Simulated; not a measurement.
## InSe under changes of volume

One of the cells (28.559 Å³/atom); the others are scaled copies at fixed shape and fractional positions:

```
In Se
1.0
     5.82639   -2.05465    0.00000
     5.82639    2.05465    0.00000
    -1.72323    0.00000    4.77135
In Se
2 2
Cartesian
  10.2693 0.0000 0.2235
  -0.3398 0.0000 4.5479
  6.5489 0.0000 3.1918
  3.3807 0.0000 1.5795
```

The cell comes from a database or a generator and needn't be the stable form of this composition.

| Quantity | Value |
| --- | --- |
| Program | unnamed code |
| Functional | r2SCAN |
| Potentials or basis | all-electron LAPW, scalar-relativistic |
| Cutoff | 240 eV (chosen from the basis error) |
| Basis error allowed | 0.002 eV/atom |
| k mesh | 7 × 7 × 6 |
| Occupations | fermi-dirac, width 0.05 eV |
| Spin | no spin polarisation |

```csv
volume (Å³/atom),energy over the lowest point (meV/atom),pressure (GPa),gap on the mesh (eV),largest force (eV/Å)
26.846,18.16,3.7,1.63,0.531
27.417,7.47,2.3,1.59,0.339
27.988,1.58,1.0,1.55,0.164
28.559,0.00,-0.1,1.51,0.025
29.131,2.24,-1.1,1.47,0.153
29.702,7.90,-2.0,1.43,0.291
30.273,?,?,?,?
```

Task: What does the run at 30.273 Å³/atom give?

Result: Energy over the lowest point 16.60 meV/atom; pressure -2.8 GPa; gap on the mesh 1.39 eV; largest force 0.418 eV/Å.

Worked out: A Birch-Murnaghan fit of order 3 (a polynomial in V^(-2/3)) to the other rows has its minimum at 28.50 Å³/atom with B0 = V·E''(V) = 54 GPa and B' = 4.7 at fixed shape and positions, which overstates the stiffness. It gives 16.60 meV/atom at 30.273 Å³/atom, against the run's 16.60, and -dE/dV = -2.8 GPa, against -2.8. A straight line through the other rows of the gap, of slope -1.98 eV per unit of ln V, extrapolates to 1.39 eV, against the run's 1.39.

Energies are extrapolated to zero smearing.

Caveats: spin-orbit coupling is left out, which moves the levels of the heavy elements; an odd mesh through Γ misses points on the zone boundary, where band edges often lie.

Cost: 7 timed runs behind this (r2SCAN single point; inputs of 4 atoms) needed 35 to 44 s of wall time each (median 38 s), on 2 threads of Intel Xeon Platinum 8488C (Sapphire Rapids). Launch command: `dft run input.yaml --threads 2 --pin off --max-ram 8192MiB --backend cpu --events-out ev --progress --plain --runs-dir out`. The hosts were shared, so the times are rough. The program was a development build.
